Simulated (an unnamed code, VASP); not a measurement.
Two plane-wave programs on SiRu

File POSCAR:

```
SiRu
1.0
    2.9701734135      0.0000000000      0.0000000000
    0.0000000000      2.9701734135      0.0000000000
    0.0000000000      0.0000000000      2.9701734135
Si Ru
1 1
Direct
    0.5000000000      0.5000000000      0.5000000000
    0.0000000000      0.0000000000      0.0000000000
```

INCAR.step1

```
ALGO     = Normal         # electronic algorithm
EDIFF    = 1E-4           # SCF threshold, eV
ENCUT    = 520            # plane-wave cutoff, eV
GGA      = PE             # functional
ISMEAR   = 0              # smearing method
LASPH    = True           # aspherical terms in the spheres
LCHARG   = False          # write CHGCAR
LREAL    = False          # projectors in reciprocal space
LWAVE    = True           # write WAVECAR
NBANDS   = 16             # bands
NELM     = 100            # most SCF steps
PREC     = Accurate       # precision mode
SIGMA    = 0.1            # smearing width, eV
```

File INCAR.step2:

```
ALGO     = Normal         # electronic algorithm
EDIFF    = 1E-6           # SCF threshold, eV
ENCUT    = 520            # plane-wave cutoff, eV
ISIF     = 2              # what is computed and relaxed
ISMEAR   = 0              # smearing method
ISTART   = 1            
LASPH    = True           # aspherical terms in the spheres
LCHARG   = False          # write CHGCAR
LMIXTAU  = True         
LREAL    = False          # projectors in reciprocal space
LWAVE    = False          # write WAVECAR
METAGGA  = R2SCAN         # meta-GGA
NBANDS   = 16             # bands
NELM     = 100            # most SCF steps
PREC     = Accurate       # precision mode
SIGMA    = 0.1            # smearing width, eV
```

Contents of KPOINTS:

```
k-points
0
Gamma
  14 14 14
```

Input for the unnamed code:

```yaml
crystal:
  lattice:
    - [2.9701734135, 0.0, 0.0]
    - [0.0, 2.9701734135, 0.0]
    - [0.0, 0.0, 2.9701734135]
  atoms:
    - { symbol: Si, position: [0.5, 0.5, 0.5] }
    - { symbol: Ru, position: [0.0, 0.0, 0.0] }
basis:
  ecutwfc: 500
kpoints:
  mp_grid: { grid: [14, 14, 14] }
hamiltonian:
  xc: r2scan
scf:
  occupations: { method: gaussian, width: 0.1 }
output:
  forces: true
  stress: true
  eigenvalues: true
```

Alike in both runs: task single point; functional r2SCAN; k mesh 14 × 14 × 14; occupations gaussian, width 0.1 eV; no spin polarisation.

```csv
,VASP,unnamed code
version,VASP 6.6.1,unnamed code
potentials or method,"VASP PAW PBE potentials, release 64 (Si, Ru_pv)","scalar-relativistic, plane waves, PAW"
plane-wave cutoff (eV),520,500
valence electrons in the cell,18,20
```

|  | VASP | unnamed code | unnamed code less VASP |
| --- | --- | --- | --- |
| gap on the k mesh at the Fermi level (eV) | none | none | - |
| pressure (GPa) | -13.6 | -14.2 | -0.62 |

A gap of «none» marks a metal or a gap that the smearing closes. The two sets of potentials don't hold the same shells in valence.

Caveats: the PAW data sets were made with another functional, which shifts forces and pressure a little (VASP).

Run times:

- unnamed code: 3.8 s of wall time on 1 thread of an Intel Xeon Platinum 8488C (Sapphire Rapids), started by `dft run input.yaml --threads 1 --pin off --max-ram 2560MiB --backend cpu --events-out ev --progress --plain --runs-dir out`.

Each run was timed once on a shared host, so it is rough. A run may also have computed things that aren't shown. The unnamed code was a development build.
